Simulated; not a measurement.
## How settings move the results for NbIr

```
Nb Ir
1.0
     2.84800    0.00000    0.00000
     0.00000    2.84800    0.00000
     0.00000    0.00000    3.86300
Nb Ir
1 1
Direct
  0.50000 0.50000 0.50000
  0.00000 0.00000 0.00000
```

Atom numbers follow the list: Nb1, Ir2.

The cell comes from COD entry 2310164, which wasn't checked; take it as a given geometry.

No spin–orbit coupling, which matters for the heavy atoms here.

Computed with an electronic-structure code, DFT, PBE, all-electron LAPW, scalar-relativistic.

Sampling and basis: a Γ-centred 14×14×11 k mesh, Fermi–Dirac smearing of 0.08 eV, basis error target 0.25 meV/atom, no spin polarisation. One setting is then changed at a time.

```
LAPW cutoff (eV)  free energy less the base's (meV/atom)  P (GPa)
      291 (base)                                     0.0     6.77
             220                                       ?     6.77
             320                                     0.0     6.77
             400                                     0.0     6.77
```

Problem. Give the missing entry: row "220", column "free energy less the base's (meV/atom)".

Solution. 0.4.

Run times: 4 timed runs behind this (inputs of 2 atoms) took 1.9 to 3.1 min of wall time each, on one thread of Arm Neoverse V1 or Intel Xeon Platinum 8488C (Sapphire Rapids). The hosts were shared with other jobs. The program was a development build.
